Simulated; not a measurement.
# What strain does to ZrS2 (P-3m1)

ZrS2 (P-3m1) from a database of computed structures, relaxed with r2SCAN+rVV10. It is trigonal, P-3m1 (No. 164); a = 3.674 Å, c = 5.857 Å in the conventional setting, 22.83 Å³ an atom. Around Zr lie 6 S at 2.57 Å; around S lie 3 Zr at 2.57 Å.

The axes x, y and z are those of this cell:
```
Zr S
1.0
     3.67436    0.00000    0.00000
    -1.83718    3.18209    0.00000
     0.00000    0.00000    5.85714
Zr S
1 2
Cartesian
  0.0000 0.0000 0.0000
  1.8372 1.0607 4.4149
  0.0000 2.1214 1.4422
```

Unstrained: PBE gives an indirect gap of 0.877 eV, from k = (-0.089, 0.042, 0) to L; the least direct gap is 1.502 eV at Γ. The r2SCAN gap is indirect, 1.181 eV (k = (-0.089, 0.042, 0) to L), below the direct gap of 1.811 eV at Γ. The HSE06 gap is indirect, 1.666 eV (k = (-0.089, 0.042, 0) to L), below the direct gap of 2.381 eV at Γ. Meshes: PBE 12×12×4, r2SCAN 12×12×4, HSE06 6×6×4. Strains are changes of length per length. After each strain the atoms were relaxed again with r2SCAN+rVV10 within the symmetry that the strain leaves, so tilts or polar shifts that break it weren't tested; points keep the names that they have in the unstrained zone. The values are computed, spin-unpolarised, and not measurements.

Changes of the least gap in eV (an overlap counts as a negative gap):

| strain | volume change (%) | space group | PBE | r2SCAN | HSE06 |
| --- | --- | --- | --- | --- | --- |
| uniaxial +4.31 % along x | +4.3 | C2/m | +0.096 | +0.093 | +0.108 |
| epitaxial +0.4 % in the xy plane, free normal strain -0.20 % | +0.6 | P-3m1 | +0.018 | +0.017 | +0.021 |

Uniaxial +4.31 % along x, other directions held. HSE06: the gap goes from 1.666 to 1.774 eV (+0.108 eV); the edges go from (-0.089, 0.042, 0) → L to (0, -0.089, 0.005) → L. Stress change with PBE, compression positive: xx -5.06, yy -1.13, zz -0.48, yz +0.14 GPa.

Epitaxial +0.4 % in the xy plane, free normal strain -0.20 %. HSE06: the gap goes from 1.666 to 1.687 eV (+0.021 eV); the edges go from (-0.089, 0.042, 0) → L to Γ–K (0.12) → L. Stress change with PBE, compression positive: xx -0.62, yy -0.62, zz -0.04 GPa.

Where an edge lies off the special points, it is a point of the mesh or the k point where a search put PBE's edge or least direct gap, reused for the other functionals, whose own edges may lie a little apart.

Coordinates of k points refer to the reciprocal vectors of the primitive cell of the runs.

The meshes of the hybrids are coarse, so their gaps aren't converged to the digits shown.

Wall-clock times with 3 atoms in the input: PBE single point (3 runs), 1.4 to 3.4 s each; r2SCAN single point (3 runs), 3.2 to 7.3 s each; HSE06 single point (3 runs), 51 to 64 s each. They ran on 4 threads of Arm Neoverse V1 or Intel Xeon Platinum 8259CL (Skylake/Cascade Lake). Launch command: `dft run input.yaml --threads 4 --pin off --max-ram 5529MiB --backend cpu --events-out ev --progress --plain --runs-dir out`. The times give a sense of scale, and aren't a controlled comparison. The hosts were shared with other jobs. The program was a development build.
